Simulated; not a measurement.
How much do the gradients of Na3InCl6 depend on the method?

Cell: a computed structure from the Materials Project (it need not be an observed phase), taken as it stands.

```
Na In Cl
1.0
     6.89244    0.00000    0.00000
    -3.44622    5.96903    0.00000
     0.00000    0.00000   12.39463
Na In Cl
6 2 12
Direct
  0.33333 0.66667 0.03944
  0.33333 0.66667 0.46056
  0.00000 0.00000 0.75000
  0.00000 0.00000 0.25000
  0.66667 0.33333 0.96056
  0.66667 0.33333 0.53944
  0.33333 0.66667 0.75000
  0.66667 0.33333 0.25000
  0.36303 0.04612 0.12831
  0.95388 0.31691 0.12831
  0.68309 0.63697 0.12831
  0.63697 0.68309 0.62831
  0.31691 0.95388 0.62831
  0.63697 0.95388 0.87169
  0.31691 0.36303 0.87169
  0.04612 0.68309 0.87169
  0.36303 0.31691 0.37169
  0.95388 0.63697 0.37169
  0.04612 0.36303 0.62831
  0.68309 0.04612 0.37169
```

Sites (sets of like atoms) are named by element and the number of their first atom in this list.

First run. All values are calculated (DFT, PBE, plane waves and PAW, scalar-relativistic, 420 eV cutoff, Γ-centred 5×5×3 k-points, Fermi–Dirac smearing 0.02 eV), not measured.

```
site  atom  V_zz (10²¹ V/m²)     η
 Na1     1              0.21  0.00
 Na3     3              0.11  0.00
  In     7             -1.13  0.00
  Cl     9             11.12  0.23
```

Second run. The same atoms and settings, except that the gradients are read without the response of the frozen cores to their surroundings (frozen_core: stored), which the first run includes.

Problem. What does the second run give?

Solution. 

```tsv
site	atom	V_zz	η	change of V_zz
Na1	1	0.21	0.00	0.00
Na3	3	0.11	0.00	0.00
In	7	-1.21	0.00	-0.08
Cl	9	10.94	0.23	-0.18
```

The largest change of V_zz is on Cl, from 11.12 to 10.94. In per cent, |V_zz| changes by +7 on In, -2 on Cl (all sites that start above 0.5).

Without spin–orbit coupling (the program notes it for In) the gradients can shift by some per cent, and by up to a factor of two, as the program warns.

Of two timed runs behind this (inputs of 20 atoms), the shorter took 39 s of wall time and the longer 49 s, on one thread of Intel Xeon Platinum 8488C (Sapphire Rapids). Launch command: `dft run input.yaml --threads 1 --pin off --max-ram 2560MiB --backend cpu --events-out ev --progress --plain --runs-dir out`. The hosts were shared, and the program was a development build.
